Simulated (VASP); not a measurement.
# PbTe, band structure: which settings are enough?

PbTe, Fm-3m (no. 225), 2 atoms in the cell. PBE, spin-orbit coupling; PAW potentials Pb_d, Te (PBE set). VASP 6.6.1.

Wanted: band energies at the path's corners within 0.02 eV; gap on the path within 0.01 eV.

Route: KPOINTS_OPT.

Band energies at the path's corners: the four highest filled and four next bands alone, counted from the valence top.

POSCAR:
```
TePb
1.0
    0.0000000000      3.2310000000      3.2310000000
    3.2310000000      0.0000000000      3.2310000000
    3.2310000000      3.2310000000      0.0000000000
Pb Te
1 1
Direct
    0.0000000000      0.0000000000      0.0000000000
    0.5000000000      0.5000000000      0.5000000000
```

The series start from Plane-wave cutoff (eV): 280; k-point mesh: 5 × 5 × 5; k points a path segment: 12; Precision mode (PREC): Accurate; Aspherical gradient terms in the spheres (LASPH): yes; Electronic threshold (eV): 1e-6. Each series keeps the choices made before it, and each single choice may use up half of a tolerance.

## Plane-wave cutoff (eV)

| Plane-wave cutoff (eV) | Band energies at the path's corners, largest deviation (eV) | Gap on the path (eV) |
|---|---|---|
| 190 | 0.025 | 0.041 |
| 240 | 0.004 | 0.027 |
| 280 | 0.003 | 0.027 |
| 310 | 0.002 | 0.027 |
| 380 | 0.000 | 0.028 |
| 480 (reference) | 0.000 | 0.028 |

Chosen: 240, the loosest value from which every tighter one stays within half of the tolerance.

## k-point mesh

| k-point mesh | Band energies at the path's corners, largest deviation (eV) | Gap on the path (eV) |
|---|---|---|
| 2 × 2 × 2 | 0.041 | 0.029 |
| 3 × 3 × 3 | 0.004 | 0.026 |
| 4 × 4 × 4 | 0.002 | 0.029 |
| 5 × 5 × 5 | 0.003 | 0.027 |
| 6 × 6 × 6 | 0.002 | 0.028 |
| 8 × 8 × 8 | 0.001 | 0.029 |
| 9 × 9 × 9 (reference) | 0.000 | 0.030 |

Chosen: 3 × 3 × 3.

## k points a path segment

| k points a path segment | Band energies at the path's corners, largest deviation (eV) | Gap on the path (eV) |
|---|---|---|
| 5 | 0.000 | 0.026 |
| 8 | 0.000 | 0.026 |
| 12 | 0.000 | 0.026 |
| 20 | 0.000 | 0.026 |
| 32 (reference) | 0.000 | 0.026 |

Chosen: 5.

## Precision mode (PREC)

| Precision mode (PREC) | Band energies at the path's corners, largest deviation (eV) | Gap on the path (eV) | Time (s) |
|---|---|---|---|
| SingleN | 0.012 | 0.024 | 22 |
| Normal | 0.000 | 0.026 | 21 |
| Accurate (reference) | 0.000 | 0.026 | 32 |

Chosen: Normal.

## Aspherical gradient terms in the spheres (LASPH)

| Aspherical gradient terms in the spheres (LASPH) | Band energies at the path's corners, largest deviation (eV) | Gap on the path (eV) | Time (s) |
|---|---|---|---|
| yes | 0.000 | 0.026 | 21 |
| no | 0.000 | 0.026 | 19 |

Chosen: yes; no other choice that stays within half of the tolerance saves 30 % of the time.

## Electronic threshold (eV)

| Electronic threshold (eV) | Band energies at the path's corners, largest deviation (eV) | Gap on the path (eV) |
|---|---|---|
| 0.001 | 0.003 | 0.025 |
| 0.0001 | 0.000 | 0.026 |
| 1e-5 | 0.000 | 0.026 |
| 1e-6 | 0.000 | 0.026 |
| 1e-7 (reference) | 0.000 | 0.026 |

Chosen: 0.001.

## All choices together

| Input | Band energies at the path's corners, largest deviation (eV) | Gap on the path (eV) |
|---|---|---|
| the program's defaults (naive) | 0.007 | 0.034 |
| chosen settings | 0.005 | 0.025 |
| reference settings throughout | 0.000 | 0.030 |

The tolerance is met.

The naive input against the chosen one: 12 points a path segment instead of 5; 4 × 4 × 4 k points instead of 3 × 3 × 3; ISMEAR left to the program instead of 0; SIGMA left to the program instead of 0.03; PREC left to the program instead of Normal; LASPH left to the program instead of yes; LREAL left to the program instead of no; ALGO left to the program instead of Normal; EDIFF left to the program instead of 0.001.

## The input

INCAR:
```
SYSTEM = TePb
  GGA = PE
  LSORBIT = .TRUE.
  MAGMOM = 0 0 0 0 0 0
  LORBIT = 11
  ISMEAR = 0
  SIGMA = 0.03
  LWAVE = .FALSE.
  LCHARG = .FALSE.
  NBANDS = 44
  PREC = Normal
  LASPH = .TRUE.
  LREAL = .FALSE.
  ALGO = Normal
  EDIFF = 0.001
  NELM = 200
  GGA_COMPAT = .FALSE.
  ENCUT = 240
  EFERMI = MIDGAP
```

KPOINTS:
```
Automatic mesh
0
Gamma
  3 3 3
  0 0 0
```

KPOINTS_OPT:
```
path GXWKGLUWLK,UX
5
line-mode
reciprocal
 0.0000000000  0.0000000000  0.0000000000  G
 0.5000000000  0.0000000000  0.5000000000  X

 0.5000000000  0.0000000000  0.5000000000  X
 0.5000000000  0.2500000000  0.7500000000  W

 0.5000000000  0.2500000000  0.7500000000  W
 0.3750000000  0.3750000000  0.7500000000  K

 0.3750000000  0.3750000000  0.7500000000  K
 0.0000000000  0.0000000000  0.0000000000  G

 0.0000000000  0.0000000000  0.0000000000  G
 0.5000000000  0.5000000000  0.5000000000  L

 0.5000000000  0.5000000000  0.5000000000  L
 0.6250000000  0.2500000000  0.6250000000  U

 0.6250000000  0.2500000000  0.6250000000  U
 0.5000000000  0.2500000000  0.7500000000  W

 0.5000000000  0.2500000000  0.7500000000  W
 0.5000000000  0.5000000000  0.5000000000  L

 0.5000000000  0.5000000000  0.5000000000  L
 0.3750000000  0.3750000000  0.7500000000  K

 0.6250000000  0.2500000000  0.6250000000  U
 0.5000000000  0.0000000000  0.5000000000  X
```

Commands:
```
cat potpaw_PBE.64/Pb_d/POTCAR potpaw_PBE.64/Te/POTCAR > POTCAR
mpirun -np 1 vasp_ncl > vasp.out
```

The naive input happens to agree within the tolerance here, in 36 s.

Limits: PBE gaps are mostly well below measured ones; 5 points a segment give these numbers, but are too few to draw the bands.

The chosen input took VASP 6.6.1 15 s on 1 core (Intel Xeon 6975P-C (Granite Rapids)), a shared host.

## An input that fails: too few bands

VASP's message: The number of bands is not sufficient to hold all electrons. I am sorry, but this calculation does not make sense. If you want to calculate only selected states, you need to set either EFERMI or EREF. EREF specifies around which energy states are supposed to be calculated. I found NBANDS = 19, NELECT = ….

Changes against the starting input:
```
- NBANDS = 44
- NELM = 200
+ NBANDS = 19
+ NELM = 92
```
